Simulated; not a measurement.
Crystal: ZrPRu.

```
Ru Zr P
1.0
     6.45438    0.00000    0.00000
    -3.22719    5.58966    0.00000
     0.00000    0.00000    3.80105
Ru Zr P
3 3 3
Direct
  0.00000 0.24439 0.50000
  0.24439 0.00000 0.50000
  0.75561 0.75561 0.50000
  0.00000 0.58407 0.00000
  0.58407 0.00000 0.00000
  0.41593 0.41593 0.00000
  0.00000 0.00000 0.00000
  0.33333 0.66667 0.50000
  0.66667 0.33333 0.50000
```

The cell is a database's computed one.

* Program: an electronic-structure code
* Task: relaxation of cell and atoms
* Functional: PBEsol
* Potentials or basis: built-in PAW
* Cutoff: 420 eV (not typed: the program's choice for these potentials)
* k mesh: 5 × 5 × 7
* Occupations: fermi-dirac, width 0.05 eV
* Spin: no spin polarisation
* Hubbard terms: Ru d U = 3 eV, Zr d U = 3 eV

At the start: volume 15.24 Å³/atom.

Task: Where does the relaxation end?

Result: It ends after 7 steps and the volume is 15.08 Å³/atom (-1.0 %); space group P-62m (No. 189, to 0.05 Å).

Step by step:
```csv
step,energy change (eV),largest force (eV/Å),volume (Å³)
1,0.0000,0.2800,137.13
2,-0.0127,0.1014,134.50
3,-0.0224,0.0865,135.63
4,-0.0231,0.0058,135.78
5,-0.0233,0.0029,135.76
6,-0.0233,0.0001,135.75
7,-0.0229,0.0001,135.75
```

Final structure:
```
Ru Zr P
1.0
     6.40704    0.00000    0.00000
    -3.20352    5.54866    0.00000
     0.00000    0.00000    3.81839
Ru Zr P
3 3 3
Direct
  0.00000 0.24688 0.50000
  0.24688 0.00000 0.50000
  0.75312 0.75312 0.50000
  0.00000 0.58179 0.00000
  0.58179 0.00000 0.00000
  0.41821 0.41821 0.00000
  0.00000 0.00000 0.00000
  0.33333 0.66667 0.50000
  0.66667 0.33333 0.50000
```

Caveat: the plane-wave basis is chosen anew once the cell has moved, so the energies of steps on either side of that aren't comparable; U without spin polarisation on a metal has little footing; the PAW data sets come from PBE, with cores solved anew for the run's functional, which leaves a small shift of forces and pressure; the U is typed as a test and isn't derived for this compound.

Cost: the PBEsol+U cell relaxation behind this (9 atoms in its input) took 33 s (wall time) on 4 threads of Arm Neoverse V2, with a peak memory of 0.65 GiB. Launch command: `dft run input.yaml --threads 4 --pin off --max-ram 11264MiB --backend cpu --events-out ev --progress --plain --runs-dir out`. The host was shared, so the time is rough. The program was a development build.
